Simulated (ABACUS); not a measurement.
ScTe:

```xyz
4
Lattice="4.1220 0.0000 0.0000 -2.0610 3.5698 0.0000 0.0000 0.0000 6.7350" Properties=species:S:1:pos:R:3 pbc="T T T"
Te    2.0610    1.1899    5.0513
Te    0.0000    2.3798    1.6838
Sc    0.0000    0.0000    3.3675
Sc    0.0000    0.0000    0.0000
```

```yaml
Program: ABACUS 3.10.1
Task: single point
Functional: PBE
Potentials_or_basis: PseudoDojo NC SR 0.4.1 PBE standard
Cutoff: 1361 eV
Density_cutoff: 5442 eV
Basis: DZP LCAO (the cutoffs set its grid)
k_mesh: 8 × 8 × 4
Occupations: fermi-dirac, width 0.05 eV
Spin: no spin polarisation
```

On this cell: pressure 3.9 GPa; largest force under 0.003 eV/Å; band gap on the k mesh none (metal or under the smearing width).

The same run follows on a disturbed copy (atoms moved at random, drawn with an rms of 0.05 Å):

```
Te Sc
1.0
     4.12200    0.00000    0.00000
    -2.06100    3.56976    0.00000
     0.00000    0.00000    6.73500
Te Sc
2 2
Direct
  0.66142 0.33105 0.75545
  0.33520 0.66607 0.25036
  0.00257 0.99213 0.49340
  0.01068 0.01572 0.00298
```

Question: What does the disturbed cell give?

Answer: The energy (extrapolated to zero smearing) moves by +10.0 meV/atom; pressure 4.1 GPa; largest force 0.557 eV/Å; band gap on the k mesh none (metal or under the smearing width).

Forces on the atoms (eV/Å):
```
Te   0.233  0.158 -0.346
Te   0.056  0.105 -0.003
Sc  -0.181  0.173  0.498
Sc  -0.108 -0.436 -0.148
```

Stress tensor (GPa, compression positive):
```
 3.58  0.21 -0.14
 0.21  3.38  0.11
-0.14  0.11  5.34
```

Caveats: the atomic orbitals were generated for these runs and aren't a published set; the basis of atomic orbitals isn't converged, which shifts pressures, moduli and gaps.

Time and hardware: of two timed runs behind this (PBE single point; inputs of 4 atoms), the shorter needed 11 s of wall time and the longer 18 s, on 4 MPI ranks of AMD EPYC 7B13 (Zen 3). Launch command: `OMP_NUM_THREADS=1 mpirun -np 4 abacus > log`. The hosts were shared with other jobs.
